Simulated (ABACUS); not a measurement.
Runs of ABACUS 3.10.1 on InAgSe2. It takes space group I-42d (No. 122, tetragonal). The conventional cell has a = 6.090 Å, b = 6.090 Å, c = 11.670 Å, α = 90.00°, β = 90.00°, γ = 90.00°. In (site symmetry -4) is surrounded by 4 Se at 2.60 Å. Around Ag (site symmetry -4) lie 4 Se at 2.60 Å. Se (site symmetry 2) is surrounded by 2 In at 2.60 Å and 2 Ag at 2.60 Å. 

| task | potentials or basis | cell | cutoff (eV) | radial cutoff of the potentials (pseudo_rcut) | SCF threshold on the density | eigensolver | gap on the mesh (eV) | pressure (GPa) | largest force (eV/Å) |
| --- | --- | --- | --- | --- | --- | --- | --- | --- | --- |
| single point | PseudoDojo NC SR 0.4.1 PBE standard, plane waves | as given | 1184 | 7 bohr | 1e-08 | dav | none | 3.6 | (a) |
| single point | PseudoDojo NC SR 0.4.1 PBE standard, DZP LCAO (the cutoffs set its grid) | atoms moved at random, drawn with an rms of 0.05 Å | 1361 | 10 bohr | 1e-07 | genelpa | 0.15 | 4.8 | 0.98 |
| single point | PseudoDojo NC SR 0.4.1 PBE standard, TZDP LCAO (the cutoffs set its grid) | as given | 1361 | 10 bohr | 1e-07 | genelpa | none | 4.1 | (b) |
| single point | PseudoDojo NC SR 0.4.1 PBE standard, DZP LCAO (the cutoffs set its grid) | as given | 1361 | 10 bohr | 1e-07 | genelpa | 0.11 | 4.6 | 0.03 |

Alike in all rows: level PBE; no spin polarisation; k mesh 6 × 6 × 6; smearing fermi-dirac 0.05 eV.

**Question.** Fill in the values left out.

**Answer.** (a) 0.05; (b) 0.04.

Caveats: the cell's inner coordinates are idealised or old, which leaves forces on the atoms; the atomic orbitals were generated for these runs and aren't a published set (some runs); the basis of atomic orbitals isn't converged, which shifts pressures, moduli and gaps (some runs); spin-orbit coupling is left out, which moves the levels of the heavy elements (some runs).

A k mesh can miss the band edges, and the runs leave out spin-orbit coupling on Ag, In, Se.

A gap of «none» marks a metal or a gap under the smearing width.

Time and hardware: 4 timed runs behind this (PBE single point; inputs of 8 atoms) took 50 s to 7.9 min of wall time each, on 4 MPI ranks of Intel Xeon 6975P-C (Granite Rapids) or Intel Xeon Platinum 8488C (Sapphire Rapids). Launch command: `OMP_NUM_THREADS=1 mpirun -np 4 abacus > log`. The hosts were shared, so the times are rough.
